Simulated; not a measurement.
input.yaml

```yaml
crystal:
  lattice:
    - [0.0, 2.2815, 2.2815]
    - [2.2815, 0.0, 2.2815]
    - [2.2815, 2.2815, 0.0]
  atoms:
    - { symbol: Nb, position: [0.0, 0.0, 0.0] }
    - { symbol: H, position: [0.25, 0.25, 0.25] }
    - { symbol: H, position: [0.75, 0.75, 0.75] }
basis:
  ecutwfc: 420
kpoints:
  mp_grid: { grid: [6, 6, 6] }
hamiltonian:
  xc: pbe
scf:
  occupations: { method: gaussian, width: 0.1 }
output:
  forces: true
  stress: true
  eigenvalues: true
```

Launched with
```bash
dft run input.yaml --threads 1 --pin off --max-ram 2560MiB --backend cpu --events-out ev --progress --plain --runs-dir out
```

Method: DFT PBE, scalar-relativistic, plane waves, PAW.

Abridged output (iterations and final results):

```
SCF iter   1: F=—  HF=-4584.798066 eV  |F-HF|=—  |Δ(HF+E_count)|=         —  Δρ=2.24e-3  dr2=3.68e-4  ethr=1.77e-3  ⟨swp⟩=5.0  Hψ=1057  notcnv=0
SCF iter   2: F=—  HF=-4584.798747 eV  |F-HF|=—  |Δ(HF+E_count)|=   6.81e-4  Δρ=1.03e-3  dr2=6.97e-5  ethr=2.45e-6  ⟨swp⟩=2.4  Hψ=398  notcnv=0
SCF iter   3: F=—  HF=-4584.799021 eV  |F-HF|=—  |Δ(HF+E_count)|=   2.74e-4  Δρ=1.46e-4  dr2=2.12e-6  ethr=4.65e-7  ⟨swp⟩=2.3  Hψ=232  notcnv=0
SCF iter   4: F=—  HF=-4584.799024 eV  |F-HF|=—  |Δ(HF+E_count)|=   2.99e-6  Δρ=2.96e-5  dr2=1.09e-7  ethr=1.41e-8  ⟨swp⟩=2.0  Hψ=244  notcnv=0
SCF iter   5: F=-4584.799024 eV  HF=-4584.799024 eV  |F-HF|=7.44e-9  |Δ(HF+E_count)|=   3.43e-8  Δρ=1.09e-5  dr2=6.54e-9  ethr=7.28e-10  ⟨swp⟩=2.1  Hψ=297  notcnv=0
SCF iter   6: F=-4584.799024 eV  HF=-4584.799024 eV  |F-HF|=3.18e-10  |Δ(HF+E_count)|=   8.35e-9  Δρ=2.37e-6  dr2=5.49e-10  ethr=4.36e-11  ⟨swp⟩=2.5  Hψ=634  notcnv=0
SCF 1 converged in 6 iterations: F = -4584.799024 eV  dr2 = 5.49e-10
SCF converged after 6 iterations
Free energy (F): -4584.799024 eV
Harris-Foulkes:  -4584.799024 eV  (|F-HF|=3.18e-10)
Internal energy: -4584.794978 eV  (E = F + TS)
E sigma→0 (E₀):  -4584.797001 eV
Entropy (-TS):   -0.004046 eV (-1.349 meV/atom)
Fermi energy:    14.906601 eV
--- Per-component energies (eV) ---
  E_band       = -104.488532
  E_kinetic    = 423.369003
  E_local      = -806.631866  (includes V_loc(G=0)·N_el)
  E_nonlocal   = 122.360137
  E_hartree    = 251.255662
  E_xc         = -194.530612
  E_vxc        = -237.677626  (∫ρ·V_xc dr)
  E_paw        = -3074.309239  (= ΣΔE_a)
  E_vpaw       = -108.416745  (= ΣTr[D̂ρ^β])
  E_aug_tail   = -0.002471  (compensation charges beyond the density's cutoff)
  E_ewald      = -1306.305591
  E_smearing   = -0.004046  (= −TS)
--- Forces (eV/Å), atoms counted from 1 ---
  atom   1  Nb     0.00000000     0.00000000     0.00000000
  atom   2  H      0.00000000     0.00000000     0.00000000
  atom   3  H      0.00000000     0.00000000     0.00000000
--- Stress (GPa, compression-positive) ---
       -0.635327       0.000000       0.000000
        0.000000      -0.635327       0.000000
        0.000000       0.000000      -0.635327
  P = ⅓ Tr σ = -0.6353 GPa (-6.353 kbar)
--- Band table (eV; the first three rows and the last of 16) ---
  k-point 0: bands = ["-40.2662", "-16.0459", "-16.0459", "-16.0459", "4.4622", "13.8094", "13.8094", "13.8094", "13.9326", "16.4032", "16.4032", "27.3295"]
  k-point 1: bands = ["-40.2452", "-16.2227", "-16.0675", "-16.0675", "5.1711", "10.9826", "14.1190", "14.1190", "16.2099", "16.2099", "17.6192", "24.4214"]
  k-point 2: bands = ["-40.2028", "-16.5620", "-16.1103", "-16.1103", "6.4665", "9.7905", "14.1511", "14.1511", "16.8772", "16.8772", "20.0877", "22.9046"]
  k-point 15: bands = ["-40.1536", "-16.6033", "-16.3848", "-16.2776", "8.1361", "9.3432", "11.6113", "16.1536", "18.0131", "19.0191", "21.0096", "21.6735"]
```

The run converged.

Time: 0.51 s on 1 thread of AMD EPYC 7R43 64-Core Processor (Zen 3), on a shared host, peak memory 0.32 GiB.

The k mesh is coarse.